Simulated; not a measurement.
Rough cost of magnetic runs on KEuS2 (R-3m), 2 threads of Intel(R) Xeon(R) 6975P-C (Granite Rapids), on a shared host.

```yaml
crystal:
  lattice:
    - [2.04905, 1.18302, 7.27373]
    - [-2.04905, 1.18302, 7.27373]
    - [0.00000, -2.36604, 7.27373]
  atoms:
    - { symbol: K, position: [0.00000, 0.00000, 0.00000] }
    - { symbol: Eu, position: [0.50000, 0.50000, 0.50000] }
    - { symbol: S, position: [0.23536, 0.23536, 0.23536] }
    - { symbol: S, position: [0.76464, 0.76464, 0.76464] }
```

```
                                run  functional, mesh  k points solved  bands  iterations  wall time (s)  peak memory (GiB)
         LAPW: no spin polarisation     PBE, 10×10×10              116     42          61            230                1.4
  PAW: field of 1000 T on the spins     PBE, 10×10×10              116     27          24             25               0.81
   PAW: total moment held at 6.6 μB     PBE, 10×10×10              116     27          12             26               0.78
 LAPW: field of 1000 T on the spins     PBE, 10×10×10              116     47          27            130                1.7
 LAPW: field of 3000 T on the spins     PBE, 10×10×10              116     47          28            130                1.7
  LAPW: total moment held at 8.1 μB     PBE, 10×10×10              116     47          14             78                1.7
   PAW: total moment held at 1.5 μB     PBE, 10×10×10              116     26          42            230                3.2
AE-PAW: total moment held at 8.1 μB     PBE, 10×10×10              116     28          10             44                1.7
   PAW: total moment held at 7.2 μB     PBE, 10×10×10              116     28          12             19               0.83
```

Runs with the default search for lower states can spend part of their time in further cycles.

Without U a semilocal functional puts the f levels too near the Fermi level, which can change moments and the order of magnetic states; site and cell moments are spin moments. Spin–orbit coupling is left out although heavy atoms are present. With open f shells a run can end in a state that isn't the lowest. The state reached may lie above the lowest one, so it isn't offered as the ground state.
